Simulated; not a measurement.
Structures of RbNbO3: which is lowest?

Plane-wave DFT with scalar-relativistic PAW potentials, cutoff 420 eV, Γ-centred meshes chosen by cell and gap, Gaussian smearing with energies taken to zero width. Every cell was relaxed (cell and atoms) in a run of its own, within the symmetry of its start. Functional: PBE.

Relaxed structures (starts from databases or built by putting these elements on another compound's sites):
A. Amm2, 5 atoms in the computed cell, a = 3.971 Å, b = 6.009 Å, c = 6.075 Å; sites (symmetry × multiplicity) Rb mm2 × 2, Nb mm2 × 2, O m.. × 4 + mm2 × 2; start: database
B. P4mm, 5 atoms in the computed cell, a = 3.847 Å, c = 5.744 Å; sites (symmetry × multiplicity) Rb 4mm × 1, Nb 4mm × 1, O 2mm. × 2 + 4mm × 1; start: database

Task: Rank them by energy. Could pressure change the order?

Result:
```tsv
structure	group	E − E(lowest) (meV/atom)	V (Å³/atom)	gap on mesh (eV)
B	P4mm	0.0	17.00	1.64
A	Amm2	42	14.50	2.71
```

B is lowest, 42 meV/atom under A. A is denser by 2.51 Å³/atom, so pressure favours it: ΔE/ΔV, with ΔE in eV and 1 eV/Å³ = 160.2 GPa, gives about 2.7 GPa for equal enthalpy if both cells were rigid, a rough figure since the two compress differently. Other structures may lie lower than all of these, and vibrations aren't counted.

Run times: of two timed runs behind this (PBE cell relaxation; inputs of 5 atoms), the shorter took 26 s of wall time and the longer 65 s, on one thread of Arm Neoverse V2 or Intel Xeon Platinum 8488C (Sapphire Rapids). The hosts were shared with other jobs. The program was a development build.
